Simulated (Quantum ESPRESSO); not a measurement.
Here is a Quantum ESPRESSO 7.5 calculation.

Contents of pw.in:

```
&CONTROL
  calculation = 'vc-relax'
  prefix = 'pwscf'
  outdir = './tmp'
  pseudo_dir = './pseudo'
  tprnfor = .true.
  tstress = .true.
  disk_io = 'low'
  nstep = 40
  forc_conv_thr = 0.0004
  etot_conv_thr = 1d-05
/
&SYSTEM
  ibrav = 0
  celldm(1) = 8
  nat = 4
  ntyp = 2
  ecutwfc = 84
  nbnd = 38
  occupations = 'smearing'
  smearing = 'fd'
  degauss = 0.00367493
/
&ELECTRONS
  conv_thr = 8d-10
  electron_maxstep = 120
  mixing_beta = 0.5
/
&IONS
  ion_dynamics = 'bfgs'
/
&CELL
  cell_dynamics = 'bfgs'
  press = 0
  press_conv_thr = 0.3
/
ATOMIC_SPECIES
In   114.8180 In.upf
As    74.9216 As.upf
CELL_PARAMETERS alat
  1.0184205809673   0.0000000000000   0.0000000000000
 -0.5092102904955   0.8819780948542   0.0000000000000
  0.0000000000000   0.0000000000000   1.6744829127996
ATOMIC_POSITIONS crystal
In     0.3333333333    0.6666666667    0.0005881400
In     0.6666666667    0.3333333333    0.5005881400
As     0.3333333333    0.6666666667    0.3749118600
As     0.6666666667    0.3333333333    0.8749118600
K_POINTS automatic
7 7 4 0 0 0
```

Potentials or basis: PseudoDojo 0.4.1 SR PBEsol standard.

The run is started by

```bash
$ OMP_NUM_THREADS=1 pw.x -in pw.in > pw.out
```

(1) Predict the relaxed cell.

(2) What does it give for the space group after relaxing (to 0.05 Å)?

(3) Estimate the relaxed volume.

(4) Predict the band gap on the k mesh.

Answers

(1) a = 4.298 Å, b = 4.298 Å, c = 7.062 Å, α = 90.00°, β = 90.00°, γ = 120.00°.

(2) P6_3mc (No. 186).

(3) 28.24 Å³/atom.

(4) none (metal or under the smearing width).

Caveat: this crystal is a semiconductor, whose small gap the functional closes, so the metal is an error of the method.

The PBEsol cell relaxation behind this (4 atoms in its input) needed 9.6 min (wall time) on one thread of Arm Neoverse V2. The host was shared, so the time is rough.
